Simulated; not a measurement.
# Al2Ru on a mismatched substrate

Level of theory: DFT PBE, scalar-relativistic, plane waves, PAW. Settings: 420 eV cutoff, 12×12×4 k-mesh, Gaussian smearing of 0.10 eV, no spin polarisation.

The relaxed crystal:

```
CELL_PARAMETERS angstrom
3.14971 0.00000 0.00000
0.00000 3.14971 0.00000
0.00000 0.00000 8.47447
ATOMIC_POSITIONS crystal
Al 0.50000 0.50000 0.15936
Al 0.00000 0.00000 0.34064
Al 0.00000 0.00000 0.65936
Al 0.50000 0.50000 0.84064
Ru 0.00000 0.00000 0.00000
Ru 0.50000 0.50000 0.50000
```

The a-b plane is strained alike in both directions, as on a substrate, while c and the atoms relax within the symmetry that the strain leaves. Stress is positive in compression; energies are free energies at the smearing used, per atom. In a metal the modulus and the response of c depend on the k mesh and the smearing, and in simple metals such as Al they can be off by tens of per cent.

```
strain (%) c (Å)  σ in plane (GPa)  ΔE (meV/atom)
      -3.0  8.7109             10.18          26.02
      -2.0  8.6246              6.63          11.39
      -1.0  8.5460              3.23           2.82
      +0.0  8.4745              0.03           0.00
      +1.0  8.4074             -2.92           2.56
      +2.0  8.3452             -5.63          10.09
      +3.0  8.2894             -8.21          22.28
```

Get the biaxial modulus twice, from the stresses and from the energies of the innermost pair.

From stress: M = −Δσ/Δε = (3.23 − (-2.92)) / 0.020 = 307 GPa. Two in-plane directions each store σε/2, so the energy density is Mε²: M = (mean ΔE)/(V ε²) = 2.69 meV / (14.012 Å³ × 0.010²) × 0.16022 GPa Å³/meV = 308 GPa. The two agree.

How well does Mε², with M from the stresses, predict the outermost points?

24.2 meV predicted against 26.0 computed at -3.0 %; 24.2 meV predicted against 22.3 computed at +3.0 %. Compression costs more than stretching, the usual sign of bonds that stiffen as they shorten.

How does c respond, and up to what thickness can a film with 1 % or 2 % misfit stay coherent on a thick substrate?

c answers with ε_c = −0.82 ε. In an isotropic solid that ratio is 2ν/(1 − ν), so ν = r/(2 + r) = 0.29. A film of thickness h stores Mε²h per area, 30.7 mJ/m² per nm at 1 %. The Matthews–Blakeslee balance for pure edge misfit dislocations, h = b/(8πf(1 + ν)) × (ln(h/b) + 1), with b taken as the in-plane vector a = 3.15 Å, solved by iteration, gives 3.2 nm at f = 1 % and 1.1 nm at 2 %. This is an isotropic estimate in which the moduli cancel; the real Burgers vector, glide system, anisotropy and slow kinetics can shift it by a factor of a few, mostly upward.

Wall times with 6 atoms in the input, where recorded: PBE single point, 4.2 s; PBE cell relaxation (6 runs), 20 to 26 s each. They ran on one thread of Intel Xeon 6975P-C (Granite Rapids). Launch command: `dft run input.yaml --threads 1 --pin off --max-ram 2560MiB --backend cpu --events-out ev --progress --plain --runs-dir out`. The times give a sense of scale, and aren't a controlled comparison. The hosts were shared with other jobs. The program was a development build.
